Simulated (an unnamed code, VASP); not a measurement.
**TiB in VASP and in the unnamed code**

```
Ti B
1.0
     0.00000    2.47984    2.47984
     2.47984    0.00000    2.47984
     2.47984    2.47984    0.00000
Ti B
1 1
Cartesian
  3.7198 3.7198 3.7198
  0.0000 0.0000 0.0000
```

Alike in both runs: functional PBE; k mesh 8 × 8 × 8; occupations gaussian, width 0.1 eV; no spin polarisation.

The unnamed code relaxed the structure, and its values are those at the end. VASP's run is a single point on that final structure, the one shown.

|  | VASP | unnamed code |
| --- | --- | --- |
| version | VASP 6.6.1 | unnamed code |
| potentials or method | VASP PAW PBE potentials, release 64 (Ti_sv, B) | scalar-relativistic, plane waves, PAW |
| plane-wave cutoff (eV) | 520 | 420 |
| valence electrons in the cell | 15 | 15 |

|  | VASP | unnamed code | unnamed code less VASP |
| --- | --- | --- | --- |
| gap on the k mesh at the Fermi level (eV) | none | none | - |
| pressure (GPa) | 0.0 | 0.0 | -0.04 |

A gap of «none» marks a metal or a gap that the smearing closes. The functional is the same, so the differences come from potentials, cutoffs and numerics.

Cost of the runs:

- unnamed code: 62 s of wall time on 1 thread of an Intel Xeon at 2.5 GHz (Skylake/Cascade Lake), started by `dft run input.yaml --threads 1 --pin off --max-ram 2560MiB --backend cpu --events-out ev --progress --plain --runs-dir out`.

Each time is that of a single run on a host shared with other jobs, which can slow it. The unnamed code's time covers its whole relaxation, of 10 steps. The unnamed code was a development build. These times show the scale of the cost.
